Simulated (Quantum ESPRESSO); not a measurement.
Runs of Quantum ESPRESSO 7.5 on B2Ru. It takes space group Pmmn (No. 59, orthorhombic). The conventional cell has a = 2.865 Å, b = 4.645 Å, c = 4.045 Å, α = 90.00°, β = 90.00°, γ = 90.00°. Ru (site symmetry mm2) has 8 B at 2.16 to 2.25 Å as nearest neighbours. Around B (site symmetry m) lie 3 B at 1.77 to 1.90 Å. 

```csv
task,level,potentials or basis,form of the LDA correlation,gap on the mesh (eV),pressure (GPa),V0 of scaled cells (Å³/atom),B0 (GPa),largest force (eV/Å)
single point,PBEsol,GBRV 1.5 PBEsol,-,none,-4.9,-,-,0.49
band structure,LDA,GBRV 1.5 LDA,PZ81,none,-10.1,-,-,(a)
band structure,PBEsol,GBRV 1.5 PBEsol,-,none,-4.9,-,-,0.49
equation of state,LDA,GBRV 1.5 LDA,PZ81,-,-,(b),334,-
equation of state,PBEsol,GBRV 1.5 PBEsol,-,-,-,8.83,320,-
```

Alike in all rows: no spin polarisation; cell as given; k mesh 9 × 6 × 7; cutoff (eV) 612; smearing fermi-dirac 0.05 eV.

Question: Fill in the values left out.

Answer: (a) 0.47; (b) 8.69.

Caveats: the cell was scaled at fixed shape and fractional positions, which overstates the stiffness of a crystal with free parameters, most of all of layers and chains (some runs).

A k mesh can miss the band edges, and the runs leave out spin-orbit coupling on Ru.

A gap of «none» marks a metal or a gap under the smearing width.

Wall times with 6 atoms in the input: PBEsol single point, 80 s; LDA band structure, 98 s; PBEsol band structure, 1.9 min; LDA equation of state, 7.2 min; PBEsol equation of state, 8.6 min. They ran on 2 MPI ranks of Intel Xeon Platinum 8259CL (Skylake/Cascade Lake). Each time covers all that its run computed. The hosts were shared with other jobs, which can slow a run.
